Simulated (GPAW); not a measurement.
Crystal: HRh.

```
Rh H
1.0
     0.00000    2.01248    2.01248
     2.01248    0.00000    2.01248
     2.01248    2.01248    0.00000
Rh H
1 1
Direct
  0.00000 0.00000 0.00000
  0.50000 0.50000 0.50000
```

The cell comes from a database or a generator and needn't be the stable form of this composition.

```yaml
Program: GPAW 26.7.0
Task: single point
Functional: PBE
Potentials_or_basis: GPAW PAW data sets (gpaw-data 1.2.1)
Cutoff: 600 eV
Basis: pw
k_mesh: 11 × 11 × 11
Occupations: fermi-dirac, width 0.05 eV
Spin: no spin polarisation
```

On this cell: pressure 5.0 GPa; largest force zero by symmetry; band gap on the k mesh none (metal or under the smearing width).

The same run follows on a disturbed copy (atoms moved at random, drawn with an rms of 0.05 Å):

```
CELL_PARAMETERS angstrom
0.00000 2.01248 2.01248
2.01248 0.00000 2.01248
2.01248 2.01248 0.00000
ATOMIC_POSITIONS crystal
Rh 0.00678 0.97887 0.98294
H 0.48895 0.51644 0.50036
```

Question: What changes?

Answer: The energy (extrapolated to zero smearing) moves by +1.3 meV/atom; pressure 5.5 GPa; largest force 0.055 eV/Å; band gap on the k mesh none (metal or under the smearing width).

Forces on the atoms (eV/Å):
```
Rh   0.054  0.000  0.014
H   -0.054  0.000 -0.014
```

Stress tensor (GPa, compression positive):
```
 6.05  0.00 -0.06
 0.00  5.24  0.00
-0.06  0.00  5.34
```

Cost: of two timed runs behind this (PBE single point; inputs of 2 atoms), the shorter needed 13 s of wall time and the longer 2.1 min, on one thread of Arm Neoverse V2. The hosts were shared, so the times are rough.
